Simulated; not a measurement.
All numbers below come from DFT PBE, scalar-relativistic, plane waves, PAW. Settings: cutoff 420 eV, Γ-centred meshes spaced at most about 0.3 Å⁻¹ (2π included), Gaussian smearing. No spin polarisation.

These are static total energies at zero pressure.

Two relaxed structures of NaCl:

A.

```yaml
crystal:
  lattice:
    - [0.00000, 3.12573, 3.12573]
    - [3.12573, 0.00000, 3.12573]
    - [3.12573, 3.12573, 0.00000]
  atoms:
    - { symbol: Na, position: [0.25000, 0.25000, 0.25000] }
    - { symbol: Cl, position: [0.50000, 0.50000, 0.50000] }
```

B.

```yaml
crystal:
  lattice:
    - [-4.26231, 4.26231, 4.26231]
    - [4.26231, -4.26231, 4.26231]
    - [4.26231, 4.26231, -4.26231]
  atoms:
    - { symbol: Na, position: [0.31170, 0.00000, 0.00000] }
    - { symbol: Na, position: [0.68830, 0.68830, 0.68830] }
    - { symbol: Na, position: [0.00000, 0.31170, 0.00000] }
    - { symbol: Na, position: [0.00000, 0.00000, 0.31170] }
    - { symbol: Cl, position: [0.00000, 0.67038, 0.00000] }
    - { symbol: Cl, position: [0.32962, 0.32962, 0.32962] }
    - { symbol: Cl, position: [0.67038, 0.00000, 0.00000] }
    - { symbol: Cl, position: [0.00000, 0.00000, 0.67038] }
```

**Question.** Which would you expect to be lower, and how large is the difference?

**Answer.** A is lower, by 26 meV/atom. A has the zinc blende type, space group F-43m (No. 216), 30.5 Å³/atom and a gap of 4.85 eV on its mesh; B has space group I-43m (No. 217), 38.7 Å³/atom and a gap of 4.84 eV. The denser one is the lower, and pressure would at first widen the difference. In A, Na is surrounded by 4 Cl at 2.71 Å; Cl is surrounded by 4 Na at 2.71 Å. In B, Na is surrounded by 4 Cl at 2.65–2.74 Å; around Cl lie 4 Na at 2.65–2.74 Å. Both come from invented guesses. Shaken at random and relaxed again, A came back. Shaken at random and relaxed again, B came back. The lowest form computed isn't among them: it has the rock salt type, space group Fm-3m (No. 225), 23.1 Å³/atom, is reached from a measured cell (COD) and lies 67 meV/atom below the best shown. Checks on A: no imaginary mode at Γ (other wave vectors untested). Checks on B: no imaginary mode at Γ (other wave vectors untested).

Kohn–Sham gaps at this level usually fall short of measured ones. Some types were kept out of the candidates beforehand, so the set may lack a known form.
